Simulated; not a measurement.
**AlN: Pb on an Al site**

Computed with a plane-wave PAW code (scalar-relativistic, PAW set soft_2): PBE, collinear spin where a state has unpaired electrons to hold, 420 eV cutoff, k-mesh 2×2×2 shifted by half a step.

The relaxed host crystal (Kohn–Sham gap 4.03 eV over the whole zone):

```yaml
crystal:
  lattice:
    - [3.13020, 0.00000, 0.00000]
    - [-1.56510, 2.71084, 0.00000]
    - [0.00000, 0.00000, 5.01802]
  atoms:
    - { symbol: Al, position: [0.66667, 0.33333, 0.49923] }
    - { symbol: Al, position: [0.33333, 0.66667, 0.99923] }
    - { symbol: N, position: [0.66667, 0.33333, 0.88077] }
    - { symbol: N, position: [0.33333, 0.66667, 0.38077] }
```

Supercell of 36 atoms, rows of the matrix [[1,-1,-1],[-2,-1,-1],[1,2,-1]] times the cell vectors; Pb on an Al site at (0.667, 0.333, 0.499) in fractions of the cell above. Atoms are relaxed at the host's cell; charged cells sit in a uniform background.

The defect was relaxed in the charges +1, 0. Distances from the Pb atom (Å), by shell of the perfect crystal:

| shell | perfect crystal | state A | state B |
| --- | --- | --- | --- |
| 4 N | 1.91 | 2.24 (2.22 to 2.29) | 2.13 (2.12 to 2.15) |
| 6 Al | 3.09 | 3.18 (3.14 to 3.23) | 3.17 (3.16 to 3.18) |
| 1 N | 3.10 | 3.18 | 3.11 |
| 6 Al | 3.13 | 3.16 | 3.18 |

| state | moment of the cell (μB) | moment on Pb (μB) | gap of the cell on the mesh (eV) | carriers |
| --- | --- | --- | --- | --- |
| A | 1.00 | 0.10 | 0.31 | none in the bands |
| B | 0.00 | 0.00 | 3.17 | none in the bands |

On this mesh the host's own supercell has a gap of 5.22 eV.

Task: Which state has which charge?

Result: A has charge 0; B has charge +1.

Formation energy of the neutral defect: 6.96 eV, taking atoms from and to the elements' standard states (no corrections for gases), so it belongs to those chemical potentials alone.

Caveats: semilocal functionals make gaps too small, which shifts levels too; small supercell, so energies and levels can be off by tenths of an eV; the atoms kept the symmetry of the start, so a distorted state could lie lower.

Replacing Al by Pb leaves one electron more than the bonds to nitrogen need. In the positive state that electron is gone and Pb is formally tetravalent with an empty 6s shell, which fits the zero moment. The neutral state keeps it, probably in an antibonding combination of Pb 6s and N 2p. This explains why the nearest Pb–N distances average 2.24 Å there but 2.13 Å in the positive state. The surrounding Al shells barely distinguish the two charges, so their outward shift mainly reflects the size of Pb. Only 0.10 of the 1.00 μB moment is assigned to Pb, which suggests spin shared with the neighbouring nitrogens and the space between atoms, not a compact Pb-centred spin. The small gap of the neutral cell is then probably the splitting between the filled and empty spin partners of this one orbital. Since formally trivalent Pb tends to disproportionate, the neutral state may be unstable against a mixture of positive and negative centres, which only a calculation of the negative charge state could test.

Cost: 6 of the runs behind this needed 1.1 to 43 s of wall time each (median 4.6 s), on 8 threads of Arm Neoverse V1. Of these: PBE cell relaxation (4 atoms), 1.8 s; PBE single point (36 atoms), 2.3 s; PBE phonon run, 6.9 s; PBE relaxation (2 runs, 36 atoms), 15 to 43 s each. Launch command: `dft run input.yaml --threads 8 --pin off --max-ram 16384MiB --backend cpu --events-out ev --progress --plain --runs-dir out`. This isn't a like-for-like benchmark. The machines were shared with other jobs. The program was a development build.
